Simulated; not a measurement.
## Levels of theory on InTe (COD cell start)

The compound was started in one structure type and brought to zero pressure at each level (plane-wave PAW code unnamed, Gaussian smearing of 0.05 eV, scalar-relativistic unless SOC, spin–orbit coupling, is named).

The start was a cell as deposited in COD.

The cell at PBEsol (neighbours within 15 % of each site's shortest distance, so a longer bond may be listed from one end only): Symmetry: Fm-3m, No. 225, cubic system. Conventional cell: a = 6.156 Å, b = 6.156 Å, c = 6.156 Å, α = 90.00°, β = 90.00°, γ = 90.00°. Around In (site symmetry m-3m) lie 6 Te at 3.08 Å. Te (site symmetry m-3m) is surrounded by 6 In at 3.08 Å.

```tsv
level	cutoff (eV)	k-mesh	final group	a (Å)	V (Å³/atom)	gap (eV)	B0 (GPa)	E_f (eV/atom)
PBEsol	420	10×10×10	Fm-3m	6.156	29.16	metal	50	-0.29
```

Task: What does PBE (420 eV, 10×10×10 mesh) give?

Result: final group Fm-3m, a (Å) 6.284, V (Å³/atom) 31.02, gap (eV) metal, B0 (GPa) 38, E_f (eV/atom) -0.30.

Volumes against PBE: PBEsol −6.0 %. PBEsol < PBE is the usual order of volumes: a stronger gradient correction lowers the energy of inhomogeneous, expanded densities and so lengthens the bonds (here 2.1 % in length from PBEsol to PBE, a third of the change in volume). Of these two, the larger cell is the softer: stretching the PBEsol crystal to the PBE volume along its own (Murnaghan) curve would take its modulus to B0 (V0/V)^B0′ = 50 × (29.16/31.02)^5.1 = 36 GPa, against 38 GPa found, so volume alone accounts for the difference. The functionals agree on the formation energy within the error of about 0.01 to 0.02 eV/atom.

The PAW datasets are PBE ones. E_f is the formation energy from the elements run alike, at 0 K, without zero-point energy or dispersion between the molecules, chains or layers of the solid elements; it is good to about 0.01 eV/atom as a calculation.

All runs used the PAW datasets of the set soft_2.

Wall times with 2 atoms in the input, where recorded: PBE single point (5 runs), 1.2 to 8.8 s each on 2 threads of Arm Neoverse V2; PBEsol single point (5 runs), 1.5 to 4.3 s each on 4 threads (processor not recorded). Launch command of the longest: `dft run input.yaml --threads 2 --pin off --max-ram 2662MiB --backend cpu --events-out ev --progress --plain --runs-dir out`. The times give a sense of scale, and aren't a controlled comparison. Some hosts were shared with other jobs. The program was a development build.
